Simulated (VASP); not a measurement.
# FeNi (Tetrataenite) (P4/mmm) in VASP: single point with PBE

Aim: the single point of FeNi (Tetrataenite) with PBE.

All numbers are computed with VASP 6.6.1; they aren't measurements. Logs are shortened: lines on timing, memory, paths and dates and some standing lists are left out, and cuts for length are marked.

## (1) The structure

The structure is tetragonal, space group P4/mmm (No. 123). The conventional cell has a = 2.533 Å, b = 2.533 Å, c = 3.582 Å, α = 90.00°, β = 90.00°, γ = 90.00°. Around Ni (site symmetry 4/mmm) lie 8 Fe at 2.53 Å and 4 Ni at 2.53 Å. Fe (site symmetry 4/mmm) has 8 Ni at 2.53 Å and 4 Fe at 2.53 Å as nearest neighbours.

## (2) Single point, PBE, collinear spin, ferromagnetic start

INCAR reads:

```
ALGO = Fast ; EDIFF = 1E-7
ENCUT = 520 ; GGA = PE
ISIF = 2 ; ISMEAR = 0
ISPIN = 2 ; LASPH = True
LCHARG = False ; LMAXMIX = 4
LORBIT = 11 ; LREAL = False
LWAVE = False ; MAGMOM = 1 3
NELM = 150 ; PREC = Accurate
SIGMA = 0.028000000000000004
```

KPOINTS reads:

```
k-points
0
Gamma
  10 10 8
```

POSCAR reads:

```
FeNi
1.0
    2.5330000000      0.0000000000      0.0000000000
    0.0000000000      2.5330000000      0.0000000000
    0.0000000000      0.0000000000      3.5820000000
Ni Fe
1 1
Direct
    0.5000000000      0.5000000000      0.5000000000
    0.0000000000      0.0000000000      0.0000000000
```

Potentials or basis: VASP PAW PBE potentials, release 64 (Ni, Fe).

Launch:

```bash
$ cat potpaw_PBE.64/Ni/POTCAR potpaw_PBE.64/Fe/POTCAR > POTCAR
$ mpirun -np 1 vasp_std > vasp.out
```

OUTCAR:

```text
EDIFF = 1E-7
   ENCUT = 520
   GGA = PE
   ISIF = 2
   ISMEAR = 0
   ISPIN = 2
   LASPH = True
   LORBIT = 11
   LREAL = False
   NELM = 150
   PREC = Accurate

 ion  position               nearest neighbor table
   1  0.500  0.500  0.500-   2 2.53   2 2.53   2 2.53   2 2.53   2 2.53   2 2.53   2 2.53   2 2.53

   2  0.000  0.000  0.000-   1 2.53   1 2.53   1 2.53   1 2.53   1 2.53   1 2.53   1 2.53   1 2.53

  LATTYP: Found a simple tetragonal cell.
 ALAT       =     2.5330000000
 C/A-ratio  =     1.4141334386

  Lattice vectors:

 A1 = (   2.5330000000,   0.0000000000,   0.0000000000)
 A2 = (   0.0000000000,   2.5330000000,   0.0000000000)
 A3 = (   0.0000000000,   0.0000000000,   3.5820000000)

Analysis of symmetry for initial positions (statically):
=====================================================================
 Subroutine PRICEL returns:
 Original cell was already a primitive cell.

 Routine SETGRP: Setting up the symmetry group for a
 simple tetragonal supercell.

 Subroutine GETGRP returns: Found 16 space group operations
 (whereof 16 operations were pure point group operations)
 out of a pool of 16 trial point group operations.

The static configuration has the point symmetry D_4h.

Analysis of symmetry for dynamics (positions and initial velocities):
=====================================================================
 Subroutine PRICEL returns:
 Original cell was already a primitive cell.

 Routine SETGRP: Setting up the symmetry group for a
 simple tetragonal supercell.

 Subroutine GETGRP returns: Found 16 space group operations
 (whereof 16 operations were pure point group operations)
 out of a pool of 16 trial point group operations.

The dynamic configuration has the point symmetry D_4h.

Analysis of structural, dynamic, and magnetic symmetry:
=====================================================================
 Subroutine PRICEL returns:
 Original cell was already a primitive cell.

 Routine SETGRP: Setting up the symmetry group for a
 simple tetragonal supercell.

 Subroutine GETGRP returns: Found 16 space group operations
 (whereof 16 operations were pure point group operations)
 out of a pool of 16 trial point group operations.

The overall configuration has the point symmetry D_4h.

 Subroutine INISYM returns: Found 16 space group operations
 (whereof 16 operations are pure point group operations),
 and found     1 'primitive' translations

[... 144 lines left out ...]

 E-fermi :   7.3863     XC(G=0): -12.9877

 val. band max:        7.3699283191   @ k =   0.1000   0.1000   0.1250
 cond. band min:       7.3894088942   @ k =   0.5000   0.2000   0.1250
 fundamental gap:      0.0194805751
 Fermi energy:         7.3862589732

 spin component 1

 k-point     1 :       0.0000    0.0000    0.0000
  band No.  band energies     occupation
      1      -1.3494      1.00000
      2       2.3587      1.00000
      3       3.0087      1.00000
      4       4.8136      1.00000
      5       4.8136      1.00000
      6       4.8322      1.00000
      7       5.7610      1.00000
      8       5.8823      1.00000
      9       6.6403      1.00000
     10       6.8592      1.00000
     11       6.8592      1.00000
     12       9.7483      0.00000
     13      16.4243      0.00000
     14      21.6815      0.00000
[... 403 lines left out ...]
      4       4.5293      1.00000
      5       5.0103      1.00000
      6       5.0183      1.00000
      7       5.4405      1.00000
      8       5.7356      1.00000
      9       5.8298      1.00000
     10       6.1395      1.00000
     11       6.7252      1.00000
     12      10.8766      0.00000
     13      16.4582      0.00000
     14      18.3256      0.00000
     15      23.4478      0.00000

 [... further k-points ...]

 spin component 2

 k-point     1 :       0.0000    0.0000    0.0000
  band No.  band energies     occupation
      1      -1.2716      1.00000
      2       3.5328      1.00000
      3       4.2136      1.00000
      4       6.0481      1.00000
      5       6.0481      1.00000
      6       6.5045      1.00000
      7       6.8966      1.00000
      8       7.7452      0.00000
      9       8.9828      0.00000
     10       8.9828      0.00000
     11       9.4025      0.00000
     12       9.8330      0.00000
     13      17.4283      0.00000
     14      21.8862      0.00000
[... 403 lines left out ...]
      4       5.6356      1.00000
      5       6.2184      1.00000
      6       6.6492      1.00000
      7       6.7104      1.00000
      8       6.9687      1.00000
      9       7.8625      0.00000
     10       8.7202      0.00000
     11       9.0457      0.00000
     12      11.7576      0.00000
     13      16.9825      0.00000
     14      19.0197      0.00000
     15      23.7378      0.00000

 [... further k-points ...]

------------------------ aborting loop because EDIFF is reached ----------------------------------------

  FORCE on cell =-STRESS in cart. coord.  units (eV):
  Direction    XX          YY          ZZ          XY          YZ          ZX
  --------------------------------------------------------------------------------------
  -------------------------------------------------------------------------------------
  Total       -0.4038595     -0.4038595     -0.3817839      0.0000000      0.0000000      0.0000000
  in kB      -28.1543128    -28.1543128    -26.6153524      0.0000000      0.0000000      0.0000000
  external PRESSURE =     -27.6413260 kB  Pullay stress =       0.0000000 kB

 VOLUME and BASIS-vectors are now :
 -----------------------------------------------------------------------------
  energy-cutoff  :      520.00
  volume of cell :       22.98
      direct lattice vectors                 reciprocal lattice vectors
     2.533000000  0.000000000  0.000000000     0.394788788  0.000000000  0.000000000
     0.000000000  2.533000000  0.000000000     0.000000000  0.394788788  0.000000000
     0.000000000  0.000000000  3.582000000     0.000000000  0.000000000  0.279173646

 POSITION                                       TOTAL-FORCE (eV/Angst)
 -----------------------------------------------------------------------------------
      1.26650      1.26650      1.79100         0.000000      0.000000      0.000000
      0.00000      0.00000      0.00000         0.000000      0.000000      0.000000
 -----------------------------------------------------------------------------------
    total drift:                               -0.000000      0.000000      0.000000

  FREE ENERGIE OF THE ION-ELECTRON SYSTEM (eV)
  ---------------------------------------------------
  free  energy   TOTEN  =       -13.8434074135 eV

  energy  without entropy=      -13.8430114901  energy(sigma->0) =      -13.84320945

 total charge

# of ion       s       p       d       tot
------------------------------------------
    1        0.506   0.514   8.305   9.325
    2        0.466   0.488   6.171   7.125
--------------------------------------------------
tot          0.972   1.002  14.476  16.450

 magnetization (x)

# of ion       s       p       d       tot
------------------------------------------
    1       -0.028  -0.066   0.724   0.629
    2        0.000  -0.023   2.701   2.678
--------------------------------------------------
tot         -0.028  -0.089   3.425   3.308
```

Wall time 65 s (1 thread of Intel Xeon Platinum 8259CL at 2.50GHz (Skylake/Cascade Lake), shared host); peak memory 0.19 GiB.

Results:

```
Free energy                                           : -13.8434 eV
Pressure                                              : -2.8 GPa
Band gap on the k mesh                                : none (metal or under the smearing width)
Net moment                                            : 3.29 μB per cell
Site moments                                          : Ni +0.63; Fe +2.68 μB
Valence electrons inside the program's atomic spheres : Ni 9.32; Fe 7.12
```

Stress tensor (GPa, compression positive):
```
-2.82  0.00  0.00
 0.00 -2.82  0.00
 0.00  0.00 -2.66
```

Levels at points of the mesh, in eV from the Fermi level:
Spin up:
```
           k point  band 9  band 10  band 11  band 12  band 13  band 14
(0.00, 0.00, 0.00)   -0.75    -0.53    -0.53     2.36     9.04    14.30
(0.50, 0.00, 0.00)   -1.54    -1.44     0.65     1.15    11.23    11.25
(0.50, 0.50, 0.00)   -0.53    -0.26     2.39     2.39     8.84     9.24
(0.00, 0.00, 0.50)   -1.63    -1.63    -1.23    -1.04    18.47    18.48
(0.50, 0.00, 0.50)   -0.69    -0.68    -0.32    -0.26     5.45     5.93
(0.50, 0.50, 0.50)   -0.74    -0.26     7.57     7.57     7.60     7.60
```
Spin down:
```tsv
k point	band 5	band 6	band 7	band 8	band 9	band 10	band 11	band 12
(0.00, 0.00, 0.00)	-1.34	-0.88	-0.49	0.36	1.60	1.60	2.02	2.45
(0.50, 0.00, 0.00)	-1.42	-1.20	-0.91	-0.76	0.80	1.16	1.45	3.37
(0.50, 0.50, 0.00)	0.34	0.64	1.35	1.35	1.69	2.33	2.44	2.44
(0.00, 0.00, 0.50)	-1.32	-0.96	-0.96	-0.43	0.30	0.83	0.83	1.94
(0.50, 0.00, 0.50)	-1.26	-0.54	-0.35	-0.19	0.51	1.41	1.55	1.79
(0.50, 0.50, 0.50)	-1.52	-1.52	-0.76	0.34	1.20	2.33	8.11	8.11
```
